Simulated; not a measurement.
CuCl (F-43m) from a database of computed structures, relaxed with r2SCAN. The symmetry is F-43m (No. 216, cubic); conventional cell a = 5.357 Å, 19.22 Å³ an atom. Cu is surrounded by 4 Cl at 2.32 Å; Cl is surrounded by 4 Cu at 2.32 Å.

The axes x, y and z are those of this cell:
```
Cu Cl
1.0
     1.89422    1.09363    3.09296
    -1.89422    1.09363    3.09296
     0.00000   -2.18726    3.09296
Cu Cl
1 1
Direct
  0.99149 0.99149 0.99149
  0.24151 0.24151 0.24151
```

Unstrained: The PBE gap is direct at Γ: 0.596 eV. With r2SCAN the gap is 0.970 eV and direct, at Γ. With HSE06 the gap is 2.409 eV and direct, at Γ. Meshes: PBE 8×8×8, r2SCAN 8×8×8, HSE06 6×6×6. Strains are changes of length per length. After each strain the atoms were relaxed again with r2SCAN within the symmetry that the strain leaves, so tilts or polar shifts that break it weren't tested; points keep the names that they have in the unstrained zone. The values are computed, spin-unpolarised, and not measurements.

(1) Apply isotropic +1.53 % on every length. How far does the gap move, against the unstrained cell?

(2) Estimate what isotropic +2.22 % on every length does to the gap.

(3) One strain changed the r2SCAN stress by xx +1.14, yy +1.14, zz +0.01 GPa (compression positive) and the gap by +0.032 eV (PBE), +0.022 eV (r2SCAN), -0.007 eV (HSE06). Which kind of strain was it, and roughly how large?

(4) One strain changed the r2SCAN stress by xx -2.02, yy -2.02, zz -3.46 GPa (compression positive) and the gap by -0.093 eV (PBE), -0.114 eV (r2SCAN), -0.090 eV (HSE06). Which kind of strain was it, and roughly how large?

## Answers

(1) PBE: the gap goes from 0.596 to 0.511 eV (-0.085 eV). r2SCAN: the gap goes from 0.970 to 0.877 eV (-0.093 eV). HSE06: the gap goes from 2.409 to 2.354 eV (-0.055 eV). The r2SCAN energy rises by 6.8 meV an atom.

(2) PBE: the gap goes from 0.596 to 0.477 eV (-0.119 eV). r2SCAN: the gap goes from 0.970 to 0.839 eV (-0.131 eV). HSE06: the gap goes from 2.409 to 2.332 eV (-0.077 eV). The r2SCAN energy rises by 13.9 meV an atom.

(3) Epitaxial -2.16 % in the xy plane, free normal strain +2.87 %. The pattern of the stress gives the kind; the size needs the stiffness, so it is an estimate.

(4) Uniaxial +4.86 % along z, other directions held. The pattern of the stress gives the kind; the size needs the stiffness, so it is an estimate.

The meshes of the hybrids are coarse, so their gaps aren't converged to the digits shown.

Wall times with 2 atoms in the input: PBE single point (5 runs), 1.6 to 2.5 s each; r2SCAN single point (5 runs), 3.2 to 4.8 s each; HSE06 single point (5 runs), 41 to 59 s each. They ran on 4 threads of Intel Xeon Platinum 8259CL (Skylake/Cascade Lake). Launch command: `dft run input.yaml --threads 4 --pin off --max-ram 4608MiB --backend cpu --events-out ev --progress --plain --runs-dir out`. Each time covers all that its run computed. The hosts were shared, so the times are rough. The program was a development build.
